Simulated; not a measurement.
**What a change of settings does to a run on NbIr**

Structure from Materials Project entry mp-1359 (possibly hypothetical), not relaxed further.

First run: DFT, r2SCAN, all-electron LAPW, scalar-relativistic.

Command: `dft run input.yaml --threads 1 --pin off --max-ram 2048MiB --backend cpu --events-out ev --progress --plain --runs-dir out` The run took 110 s on 1 thread of Arm Neoverse V2, on a shared host, peak memory 1.2 GiB.

```yaml
crystal:
  lattice:
    - [2.878226032, 0.0, 0.0]
    - [0.0, 2.878226032, 0.0]
    - [0.0, 0.0, 3.87415123]
  atoms:
    - { symbol: Nb, position: [0.5, 0.5, 0.5] }
    - { symbol: Ir, position: [0.0, 0.0, 0.0] }
kpoints:
  mp_grid: { grid: [14, 14, 11] }
  band_path:
    path:
      - [0.0, 0.0, 0.0]
      - [0.0, 0.5, 0.0]
      - [0.5, 0.5, 0.0]
      - [0.0, 0.0, 0.0]
      - [0.0, 0.0, 0.5]
      - [0.0, 0.5, 0.5]
      - [0.5, 0.5, 0.5]
      - [0.0, 0.0, 0.5]
      - [0.0, 0.5, 0.0]
    npoints: 5
scf:
  occupations: { method: fermi_dirac, width: 0.05 }
hamiltonian:
  xc: r2scan
  pseudopotentials: { kind: all_electron, lapw: { basis_error: 0.00025 } }
output:
  forces: true
  stress: true
  eigenvalues: true
```

Result: converged; pressure -3.36 GPa; no gap on the k mesh; 12 SCF iterations.

Spin–orbit coupling is left out, though it moves levels of the heavy atoms by tenths of an eV or more.

A second input differs as follows:

```diff
@@ -22,5 +22,7 @@
     npoints: 5
 scf:
-  occupations: { method: fermi_dirac, width: 0.05 }
+  occupations: { method: fermi_dirac, width: 0.3 }
+  n_extra_bands: 0
+  max_iter: 80
 hamiltonian:
   xc: r2scan
```

Task: What is wrong with it, and what does the program do?

Result: The fault is too few bands. The run refused before any iteration. The log ends:
```
Error: inconsistent input (scf.n_extra_bands, scf.occupations.method): n_bands = 36 leaves no empty band above the 36 bands per channel that the deck's 72 electrons occupy, and the occupations search for the Fermi level (a smearing at a finite width, or tetrahedra): a level found among occupied bands alone can fill a metal as an insulator; raise scf.n_extra_bands until at least 37 bands are solved (omitted, it auto-derives to 46) (see scf.n_extra_bands in the input reference)
```
